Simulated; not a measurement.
The system is FeSb.

```
Sb Fe
1.0
     4.06000    0.00000    0.00000
    -2.03000    3.51606    0.00000
     0.00000    0.00000    5.13000
Sb Fe
2 2
Direct
  0.66667 0.33333 0.75000
  0.33333 0.66667 0.25000
  0.00000 0.00000 0.50000
  0.00000 0.00000 0.00000
```

* Program: an electronic-structure code
* Task: relaxation of cell and atoms
* Functional: revPBE
* Potentials or basis: built-in PAW
* Cutoff: 420 eV (not typed: the program's choice for these potentials)
* k mesh: 8 × 8 × 5
* Occupations: fermi-dirac, width 0.05 eV
* Spin: collinear spin, ferromagnetic start
* Starting moments: [0.0, 0.0, 3.0, 3.0] μB

At the start: volume 18.31 Å³/atom.

Question: Where does the relaxation end?

Answer: It ends after 5 steps and the volume is 17.96 Å³/atom (-1.9 %); space group P6_3/mmc (No. 194, to 0.05 Å); moment 2.87 μB per cell.

Step by step:
| step | energy change (eV) | largest force (eV/Å) | volume (Å³) |
| --- | --- | --- | --- |
| 1 | 0.0000 | 0.0000 | 73.23 |
| 2 | -0.0152 | 0.0000 | 71.90 |
| 3 | -0.0156 | 0.0000 | 71.81 |
| 4 | -0.0155 | 0.0000 | 71.85 |
| 5 | -0.0149 | 0.0000 | 71.85 |

Final structure:
```cif
data_structure
_symmetry_space_group_name_H-M 'P 1'
_symmetry_Int_Tables_number 1
_cell_length_a 4.0611
_cell_length_b 4.0611
_cell_length_c 5.0307
_cell_angle_alpha 90.000
_cell_angle_beta 90.000
_cell_angle_gamma 120.000
_cell_volume 71.85
loop_
_atom_site_label
_atom_site_type_symbol
_atom_site_fract_x
_atom_site_fract_y
_atom_site_fract_z
_atom_site_occupancy
Sb1 Sb 0.66667 0.33333 0.75000 1
Sb2 Sb 0.33333 0.66667 0.25000 1
Fe1 Fe 0.00000 0.00000 0.50000 1
Fe2 Fe 0.00000 0.00000 0.00000 1
```

Caveat: the plane-wave basis is chosen anew once the cell has moved, so the energies of steps on either side of that aren't comparable; only a ferromagnetic start was run, and an antiferromagnetic order may lie lower in energy; the PAW data sets come from PBE, with cores solved anew for the run's functional, which leaves a small shift of forces and pressure.

The revPBE cell relaxation behind this (4 atoms in its input) took 9.5 s of wall time on 2 threads of AMD EPYC 9R45 (Zen 5), with a peak memory of 0.54 GiB. Launch command: `dft run input.yaml --threads 2 --pin off --max-ram 5632MiB --backend cpu --events-out ev --progress --plain --runs-dir out`. The host was shared, and the program was a development build.
